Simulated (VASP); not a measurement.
Crystal: LiHPd.

```xyz
3
Lattice="2.7795 0.0000 0.0000 0.0000 2.7795 0.0000 0.0000 0.0000 3.9043" Properties=species:S:1:pos:R:3 pbc="T T T"
Pd    0.0000    0.0000    0.0000
Li    1.3897    1.3897    1.9522
H     1.3897    1.3897    0.0000
```

The cell comes from a database or a generator and needn't be the stable form of this composition.

```yaml
Program: VASP 6.6.1
Task: single point
Functional: PBEsol
Potentials_or_basis: VASP PAW PBE potentials, release 64 (Pd, Li_sv, H_s)
Cutoff: 900 eV
k_mesh: 8 × 8 × 6
Occupations: gaussian, width 0.02 eV
Spin: no spin polarisation
```

On this cell: pressure -1.8 GPa; largest force under 0.003 eV/Å; band gap on the k mesh none (metal or under the smearing width).

The same run follows on a disturbed copy (grid = ENCUT=900 k=8x8x6 ISMEAR=0 SIGMA=0.02 PREC=Accurate EDIFF=1e-08 LREAL=False ADDGRID=False LASPH=True; atoms moved at random, drawn with an rms of 0.1 Å):

```
Pd Li H
1.0
     2.77947    0.00000    0.00000
     0.00000    2.77947    0.00000
     0.00000    0.00000    3.90432
Pd Li H
1 1 1
Direct
  0.96944 0.00541 0.04777
  0.47559 0.48511 0.50680
  0.46229 0.50211 0.99686
```

Problem. What changes?

Solution. The energy (extrapolated to zero smearing) moves by +20.5 meV/atom; pressure -1.5 GPa; largest force 0.654 eV/Å; band gap on the k mesh none (metal or under the smearing width).

Forces on the atoms (eV/Å):
```
Pd   0.010 -0.084 -0.648
Li  -0.022  0.076  0.257
H    0.012  0.009  0.391
```

Stress tensor (GPa, compression positive):
```
-2.04  0.03 -0.18
 0.03 -2.09  0.40
-0.18  0.40 -0.40
```

Caveats: the PAW data sets were made with another functional, which shifts forces and pressure a little.

Of two timed runs behind this (PBEsol single point; inputs of 3 atoms), the shorter needed 38 s of wall time and the longer 1.9 min, on one MPI rank of Intel Xeon Platinum 8259CL (Skylake/Cascade Lake). Launch command: `mpirun -np 1 vasp_std > vasp.out`. The hosts were shared with other jobs, which can slow a run.
